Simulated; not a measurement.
# ScIn3 (Pm-3m): notebook, part 2 of 2

**6. Relaxation of cell and atoms, r2SCAN, target pressure 20 GPa, at which the enthalpy is minimised**

File input.yaml:

```yaml
crystal:
  lattice:
    - [4.46, 0.0, 0.0]
    - [0.0, 4.46, 0.0]
    - [0.0, 0.0, 4.46]
  atoms:
    - { symbol: In, position: [0.5, 0.5, 0.0] }
    - { symbol: In, position: [0.5, 0.0, 0.5] }
    - { symbol: In, position: [0.0, 0.5, 0.5] }
    - { symbol: Sc, position: [0.0, 0.0, 0.0] }
hamiltonian:
  xc: r2scan
  pseudopotentials: { kind: paw }
kpoints:
  mp_grid: { grid: [6, 6, 6] }
scf:
  occupations: { method: fermi_dirac, width: 0.05 }
output:
  forces: true
  stress: true
  eigenvalues: true
relax:
  f_tol: 0.01
  max_steps: 40
  cell: { stress_tol: 0.05, p_target: 20.0 }
```

Potentials or basis: built-in PAW.

Run with:

```sh
> dft run input.yaml --threads 2 --pin off --max-ram 5632MiB --backend cpu --events-out ev --progress --plain --runs-dir out
```

Output:

```text
Warning: RAYON_NUM_THREADS=2 ignored (pool sized by the plan → 2); use --threads N
Engine: dft, aarch64-unknown-linux-gnu
Pseudopotentials: kind: paw
Pseudopotential: In, paw, valence charge 13, recommended cutoff 500 eV (meta_gga), In.paw
Pseudopotential: Sc, paw, valence charge 11, recommended cutoff 500 eV (meta_gga), Sc.paw
Functional definition: r2SCAN
  parameter k0 = 0.174
  parameter k1 = 0.065
  parameter a1 = 4.9479
  exchange = r2scan_x(k0 = k0, k1 = k1, a1 = a1)
  correlation = r2scan_c
Crystal: 4 atoms, lattice volume = 88.717 Å³
Basis set: ecut = 500 eV, 2301 PW (Γ), exchange–correlation on 144×144×144 points (64 copies of the dense FFT grid, shifted against one another)
Bands: 30, of which v1, the nominal top of the filled ones, is band 25 counted from 1 (24 counted from 0)
Symmetry: 48 space group operations
Space group: Pm-3m (ITA 221), of the structure as read, at distance tolerance 4.5e-5 Å
k-points: 20 of 216
Non-local potential: In, projectors of the file, l = 0: 2, l = 1: 2, l = 2: 2, l = 3: 2
Non-local potential: Sc, projectors of the file, l = 0: 3, l = 1: 2, l = 2: 3, l = 3: 1
[... 114 lines left out ...]
  atom   2  In     0.00000000     0.00000000    -0.00000000
  atom   3  In    -0.00000000     0.00000000    -0.00000000
  atom   4  Sc     0.00000000     0.00000000    -0.00000000
  max |Σ_I F_I| component: 1.17e-29 eV/Å
--- Stress (GPa, compression-positive) ---
       19.999470      -0.000000       0.000000
       -0.000000      19.999470      -0.000000
        0.000000      -0.000000      19.999470
  P = ⅓ Tr σ = 19.9995 GPa (199.995 kbar)
--- Band table (eV; the first three rows and the last of 20) ---
  k-point 0: bands = ["-36.2353", "-13.9755", "-13.9755", "-13.9755", "-1.0896", "-1.0358", "-1.0358", "-1.0358", "-0.6967", "-0.6967", "-0.2943", "-0.2943", "-0.2943", "-0.1101", "-0.1101", "0.1769", "0.2321", "0.2321", "0.2321", "3.4431", "12.6213", "12.6213", "12.6213", "12.6641", "12.6641", "17.0415", "17.0415", "17.0415", "18.5408", "19.5321"]
  k-point 1: bands = ["-36.2350", "-13.9832", "-13.9761", "-13.9761", "-1.0293", "-1.0184", "-0.9672", "-0.9672", "-0.6766", "-0.6402", "-0.3123", "-0.2912", "-0.2912", "-0.1567", "-0.1089", "0.1346", "0.1356", "0.1356", "0.2322", "3.7184", "10.2531", "12.7902", "12.7902", "12.8439", "14.5873", "16.8236", "16.8236", "17.0367", "17.9760", "18.9632"]
  k-point 2: bands = ["-36.2345", "-13.9986", "-13.9771", "-13.9771", "-0.9805", "-0.8820", "-0.7746", "-0.7746", "-0.6292", "-0.4992", "-0.3513", "-0.2998", "-0.2998", "-0.2860", "-0.1111", "-0.0966", "-0.0966", "0.0267", "0.2323", "4.5338", "7.9925", "13.1292", "13.1292", "13.3812", "15.9959", "16.1603", "16.6510", "16.6510", "17.0271", "18.7816"]
  k-point 19: bands = ["-36.2328", "-13.9939", "-13.9939", "-13.9939", "-0.8434", "-0.8434", "-0.8434", "-0.8023", "-0.6145", "-0.6145", "-0.6145", "-0.2727", "-0.2727", "-0.2727", "-0.1756", "-0.1756", "0.1655", "0.1655", "0.1655", "9.8895", "9.9232", "9.9232", "9.9232", "11.4034", "11.4034", "11.4034", "17.5987", "17.7685", "17.7685", "19.0646"]
--- Relaxed structure (5 steps of the walk, 5 accepted, 2 SCFs on fresh bases) ---
  F+E_penalty+E_count = -18976.84769900 eV   max|allowed force component| = 9.696e-30 eV/Å   (the final SCF, on the basis selected at the relaxed cell)
  cell:  # Å, volume = 74.6134 Å³
    - [4.209905655085721, -1.4203733339855864e-33, 1.7955284377360166e-33]
    - [-1.163582674733955e-33, 4.209905655085721, 0.0]
    - [1.2819471192327539e-33, 0.0, 4.209905655085721]
  atoms:
    - { symbol: In, position: [0.5, 0.5, -2.878819049907492e-35] }
    - { symbol: In, position: [0.5, -7.916752387240149e-35, 0.5] }
    - { symbol: In, position: [5.037933337340436e-35, 0.5, 0.5] }
    - { symbol: Sc, position: [-8.420545720974893e-34, 9.356161912195348e-35, -1.439409524953091e-34] }
```

Wall time 32 s (2 threads of Arm Neoverse V1, shared host); peak memory 0.61 GiB.

What came out:

```yaml
Free_energy: -18976.8477 eV
Relaxed_volume: 18.65 Å³/atom
Relaxed_cell: a = 4.210 Å, b = 4.210 Å, c = 4.210 Å, α = 90.00°, β = 90.00°, γ = 90.00°
Space_group_after_relaxing_to_0.05_Å: Pm-3m (No. 221)
Energy_change_on_relaxing_the_enthalpy_is_what_falls: +209.8 meV/atom
Ionic_steps: 7
Pressure_after_relaxing: 20.0 GPa
Band_gap_on_the_k_mesh: none (metal or under the smearing width)
```

The path:
```csv
step,energy change (eV),largest force (eV/Å),volume (Å³)
1,0.0000,0.0000,88.72
2,0.6363,0.0000,76.36
3,0.8896,0.0000,74.20
4,0.8335,0.0000,74.64
5,0.8358,0.0000,74.64
6,0.8391,0.0000,74.61
7,0.8391,0.0000,74.61
```

Final structure:
```cif
data_structure
_symmetry_space_group_name_H-M 'P 1'
_symmetry_Int_Tables_number 1
_cell_length_a 4.2099
_cell_length_b 4.2099
_cell_length_c 4.2099
_cell_angle_alpha 90.000
_cell_angle_beta 90.000
_cell_angle_gamma 90.000
_cell_volume 74.61
loop_
_atom_site_label
_atom_site_type_symbol
_atom_site_fract_x
_atom_site_fract_y
_atom_site_fract_z
_atom_site_occupancy
In1 In 0.50000 0.50000 0.00000 1
In2 In 0.50000 0.00000 0.50000 1
In3 In 0.00000 0.50000 0.50000 1
Sc1 Sc 0.00000 0.00000 0.00000 1
```

Caveat: the volume moved by over 15 %; the plane-wave basis is chosen anew once the cell has moved, so the energies of steps on either side of that aren't comparable; the PAW data sets come from PBE, with cores solved anew for the run's functional, which leaves a small shift of forces and pressure.

**7. Relaxation of cell and atoms, r2SCAN, target pressure 30 GPa, at which the enthalpy is minimised**

input.yaml: that of step 6 with these lines changed.

```diff
@@ -21,2 +21,6 @@
   eigenvalues: true
+  write_density: true
+  write_potential: true
+  elf: true
+  volumetric_format: npy
 relax:
@@ -24,2 +28,2 @@
   max_steps: 40
-  cell: { stress_tol: 0.05, p_target: 20.0 }
+  cell: { stress_tol: 0.05, p_target: 30.0 }
```

Run with:

```sh
> dft run input.yaml --threads 2 --pin off --max-ram 5632MiB --backend cpu --events-out ev --progress --plain --runs-dir out
```

Wall time 35 s (2 threads of Arm Neoverse V1, shared host); peak memory 0.63 GiB.

It converged, with:

| Property | Result |
| --- | --- |
| Free energy | -18976.1730 eV |
| Relaxed volume | 17.56 Å³/atom |
| Relaxed cell | a = 4.126 Å, b = 4.126 Å, c = 4.126 Å, α = 90.00°, β = 90.00°, γ = 90.00° |
| Space group after relaxing (to 0.05 Å) | Pm-3m (No. 221) |
| Energy change on relaxing (the enthalpy is what falls) | +378.5 meV/atom |
| Ionic steps | 6 |
| Pressure after relaxing | 30.0 GPa |
| Band gap on the k mesh | none (metal or under the smearing width) |

The path:
| step | energy change (eV) | largest force (eV/Å) | volume (Å³) |
| --- | --- | --- | --- |
| 1 | 0.0000 | 0.0000 | 88.72 |
| 2 | 0.6363 | 0.0000 | 76.36 |
| 3 | 1.9387 | 0.0000 | 68.15 |
| 4 | 1.4617 | 0.0000 | 70.51 |
| 5 | 1.5109 | 0.0000 | 70.24 |
| 6 | 1.5138 | 0.0000 | 70.24 |

Final structure:
```
In Sc
1.0
     4.12600    0.00000    0.00000
     0.00000    4.12600    0.00000
     0.00000    0.00000    4.12600
In Sc
3 1
Cartesian
  2.0630 2.0630 0.0000
  2.0630 0.0000 2.0630
  0.0000 2.0630 2.0630
  0.0000 0.0000 0.0000
```

Levels at points of the mesh, in eV from the Fermi level:
```tsv
k point	band 22	band 23	band 24	band 25	band 26	band 27	band 28	band 29
(0.00, 0.00, 0.00)	-3.04	-3.04	-2.84	-2.84	1.65	1.65	1.65	3.23
(0.00, 0.00, -0.50)	-2.36	-2.36	-1.66	-0.13	1.36	1.36	1.60	1.61
(0.00, -0.50, -0.50)	-7.16	-5.54	-0.88	-0.88	1.22	2.02	2.04	2.15
(-0.50, -0.50, -0.50)	-5.66	-5.66	-4.28	-4.28	-4.28	2.41	2.41	2.41
```

Caveat: the volume moved by over 15 %; the plane-wave basis is chosen anew once the cell has moved, so the energies of steps on either side of that aren't comparable; the PAW data sets come from PBE, with cores solved anew for the run's functional, which leaves a small shift of forces and pressure.

**8. The runs side by side**

```csv
cell,target pressure (GPa),gap on the mesh (eV),pressure (GPa)
relaxed,0,none,0.0
relaxed to 2 GPa,2,none,2.0
relaxed to 5 GPa,5,none,5.0
relaxed to 10 GPa,10,none,10.0
relaxed to 20 GPa,20,none,20.0
relaxed to 30 GPa,30,none,30.0
```

Alike in all rows: task relaxation of cell and atoms; level r2SCAN; potentials or basis built-in PAW; no spin polarisation; k mesh 6 × 6 × 6; cutoff (eV) 500; smearing fermi-dirac 0.05 eV.

Caveats: the plane-wave basis is chosen anew once the cell has moved, so the energies of steps on either side of that aren't comparable; the PAW data sets come from PBE, with cores solved anew for the run's functional, which leaves a small shift of forces and pressure; the volume moved by over 15 % (some runs).

Absolute energies hang on the potentials; compare differences alone.
